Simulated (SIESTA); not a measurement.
**NbRu under changes of volume**

One of the cells (15.514 Å³/atom); the others are scaled copies at fixed shape and fractional positions:

```
CELL_PARAMETERS angstrom
3.01987 0.00000 0.00000
0.00000 3.01987 0.00000
0.00000 0.00000 3.40238
ATOMIC_POSITIONS crystal
Ru 0.50000 0.50000 0.50000
Nb 0.00000 0.00000 0.00000
```

```yaml
Program: SIESTA 5.4.2
Functional: PBE
Potentials_or_basis: PseudoDojo 0.4 standard (PBE files)
Basis: DZP (energy shift 0.002 Ry; radii capped at 9.5 bohr)
Grid_cutoff: 800 Ry
Energy_shift: 0.002 Ry
k_mesh: 9 × 9 × 8
Occupations: fermi-dirac, width 0.05 eV
Spin: no spin polarisation
```

```csv
volume (Å³/atom),energy over the lowest point (meV/atom),pressure (GPa)
14.297,?,?
14.602,114.80,28.1
14.906,68.48,21.0
15.514,13.50,8.7
15.818,2.11,3.6
16.123,0.00,-1.1
```

Problem. What does the run at 14.297 Å³/atom give?

Solution. Energy over the lowest point 175.30 meV/atom; pressure 36.0 GPa.

Worked out: A Birch-Murnaghan fit of order 3 (a polynomial in V^(-2/3)) to the other rows has its minimum at 16.04 Å³/atom with B0 = V·E''(V) = 235 GPa and B' = 5.0 at fixed shape and positions, which overstates the stiffness. It gives 175.94 meV/atom at 14.297 Å³/atom, against the run's 175.30, and -dE/dV = 36.3 GPa, against 36.0.

Energies are extrapolated to zero smearing.

Caveats: semicore shells carry a single zeta, which can move pressures by several GPa and volumes by a few percent; the basis of atomic orbitals isn't converged, which shifts pressures, moduli and gaps.

Cost: 6 timed runs behind this (PBE single point; inputs of 2 atoms) took 1.9 to 2.2 min of wall time each (median 2 min), on one thread of Arm Neoverse V2. Launch command of the longest: `siesta < NbRu.fdf > NbRu.out 2>&1`. The hosts were shared, so the times are rough.
